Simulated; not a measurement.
Geometry optimisation, DFT PBEsol, scalar-relativistic, plane waves, PAW.

The input (input.yaml):

```yaml
accuracy: low
crystal:
  lattice:
    - [5.4163, 0.0, 0.0]
    - [0.0, 8.5294, 0.0]
    - [0.0, 0.0, 20.817756]
  atoms:
    - { symbol: Ce, position: [0.0, 0.0, 0.0480359] }
    - { symbol: Zn, position: [0.75, 0.25, 0.1606958] }
    - { symbol: Zn, position: [0.25, 0.25, 0.1606958] }
    - { symbol: Zn, position: [0.5, 0.25, 0.0480359] }
    - { symbol: Zn, position: [0.5, 0.0, 0.1231425] }
    - { symbol: Zn, position: [1.0, 0.0, 0.1982491] }
    - { symbol: Ce, position: [0.5, 0.0, 0.2733558] }
    - { symbol: Zn, position: [0.25, 0.25, 0.3860157] }
    - { symbol: Zn, position: [0.75, 0.25, 0.3860157] }
    - { symbol: Zn, position: [1.0, 0.25, 0.2733558] }
    - { symbol: Zn, position: [1.0, 0.0, 0.3484624] }
    - { symbol: Zn, position: [0.5, 0.0, 0.423569] }
    - { symbol: Ce, position: [0.0, 0.5, 0.0480359] }
    - { symbol: Zn, position: [0.75, 0.75, 0.1606958] }
    - { symbol: Zn, position: [0.25, 0.75, 0.1606958] }
    - { symbol: Zn, position: [0.5, 0.75, 0.0480359] }
    - { symbol: Zn, position: [0.5, 0.5, 0.1231425] }
    - { symbol: Zn, position: [1.0, 0.5, 0.1982491] }
    - { symbol: Ce, position: [0.5, 0.5, 0.2733558] }
    - { symbol: Zn, position: [0.25, 0.75, 0.3860157] }
    - { symbol: Zn, position: [0.75, 0.75, 0.3860157] }
    - { symbol: Zn, position: [1.0, 0.75, 0.2733558] }
    - { symbol: Zn, position: [1.0, 0.5, 0.3484624] }
    - { symbol: Zn, position: [0.5, 0.5, 0.423569] }
    - { symbol: B, position: [-0.0108482, -0.0063672, 0.449028] }
basis:
  ecutwfc: 420.0
kpoints:
  mp_grid: { grid: [3, 2, 1] }
hamiltonian:
  xc: pbesol
scf:
  occupations: { method: fermi_dirac, width: 0.05 }
  lower_state_search: "off"
relax:
  f_tol: 0.08
  max_steps: 25
  adjacent_minimum: "off"
  constraints: [{ sites: [0, 3, 12, 15] }]
output:
  write_density: true
  write_potential: true
  elf: true
  volumetric_format: npy
```

Run as:

```bash
$ dft run input.yaml --threads 4 --pin off --max-ram 10240MiB --backend cpu --events-out ev --progress --plain --runs-dir out
```

Where does it end, and by what steps?

The run converged. Limits of this set-up: coarse k mesh, thin slab, slab without dipole correction, odd electron count without spin, magnetic elements without spin, a typed lattice constant that wasn't relaxed here, low accuracy level. After 11 steps the energy has fallen by 1.986 eV; B25 moved furthest, 1.57 Å. Joined: Ce7–B25 (4.52 → 3.36 Å), Zn9–B25 (2.86 → 2.10 Å), Zn12–B25 (2.70 → 2.01 Å), Zn21–B25 (2.78 → 2.11 Å).

```csv
step,energy less start (eV),largest force component (eV/Å),accepted
0,0.0000,0.787,yes
1,-0.4329,0.731,yes
2,-0.7915,0.625,yes
3,-1.0809,0.608,yes
4,-1.2851,0.358,yes
5,-1.4481,0.255,yes
6,-1.5987,0.487,yes
7,-1.7516,0.272,yes
8,-1.9024,0.426,yes
9,-1.9661,0.204,yes
10,-1.9803,0.137,yes
11,-1.9859,0.021,yes
```

```xyz
25
Lattice="5.4163 0.0000 0.0000 0.0000 8.5294 0.0000 0.0000 0.0000 20.8178" Properties=species:S:1:pos:R:3
Ce 0.000 0.000 1.000
Zn 4.086 2.137 3.164
Zn 1.335 2.136 3.177
Zn 2.708 2.132 1.000
Zn 2.707 0.000 2.320
Zn 5.434 -0.001 3.985
Ce 2.746 0.000 5.290
Zn 1.498 2.207 7.303
Zn 4.005 1.995 7.696
Zn 5.302 2.185 5.406
Zn 5.558 0.001 6.833
Zn 2.142 0.002 8.406
Ce 0.000 4.265 1.000
Zn 4.086 6.393 3.164
Zn 1.335 6.394 3.177
Zn 2.708 6.397 1.000
Zn 2.712 4.265 2.318
Zn 5.430 4.265 3.958
Ce 2.718 4.264 5.335
Zn 1.498 6.322 7.303
Zn 4.005 6.532 7.698
Zn 5.302 6.344 5.406
Zn 5.368 4.265 7.163
Zn 2.843 4.265 8.233
B -1.268 0.000 8.348
```

Whether the end is a true minimum wasn't checked by a vibrational analysis.

Time of the run: 3.2 min on 4 threads of Intel(R) Xeon(R) 6975P-C (Granite Rapids) (shared host), peak memory 3.5 GiB.
